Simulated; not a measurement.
A run of the program is set up as follows.

Contents of input.yaml:

```yaml
crystal:
  lattice:
    - [4.2611695877, 0.0, 0.0]
    - [-2.1305847939, 3.6902811128, 0.0]
    - [0.0, 0.0, 5.80417294]
  atoms:
    - { symbol: Cd, position: [0.0, 0.0, 0.44269192] }
    - { symbol: S, position: [0.6666666667, 0.3333333333, 0.43430808] }
hamiltonian:
  xc: blyp
  pseudopotentials: { kind: paw }
  dispersion: d4
kpoints:
  mp_grid: { grid: [7, 7, 5] }
scf:
  occupations: { method: fermi_dirac, width: 0.05 }
output:
  forces: true
  stress: true
  eigenvalues: true
relax:
  f_tol: 0.01
  max_steps: 40
  cell: { stress_tol: 0.05 }
```

Potentials or basis: built-in PAW.

Launch:

```bash
$ dft run input.yaml --threads 2 --pin off --max-ram 5632MiB --backend cpu --events-out ev --progress --plain --runs-dir out
```

(1) Predict the relaxed volume.

(2) Predict the relaxed cell.

(3) What does it give for the band gap on the k mesh?

(4) Predict the space group after relaxing (to 0.05 Å).

## Answers

(1) 21.13 Å³/atom.

(2) a = 3.757 Å, b = 3.757 Å, c = 3.457 Å, α = 90.00°, β = 90.00°, γ = 120.00°.

(3) none (metal or under the smearing width).

(4) P-6m2 (No. 187).

Caveat: the volume moved by over 15 %; pairwise dispersion overbinds metals, which lowers pressure and volume; the PAW data sets come from PBE, with cores solved anew for the run's functional, which leaves a small shift of forces and pressure.

Cost: the BLYP+D4 cell relaxation behind this (2 atoms in its input) took 30 s (wall time) on 2 threads of Intel Xeon 6975P-C (Granite Rapids), with a peak memory of 0.43 GiB. The host was shared with other jobs. The program was a development build.
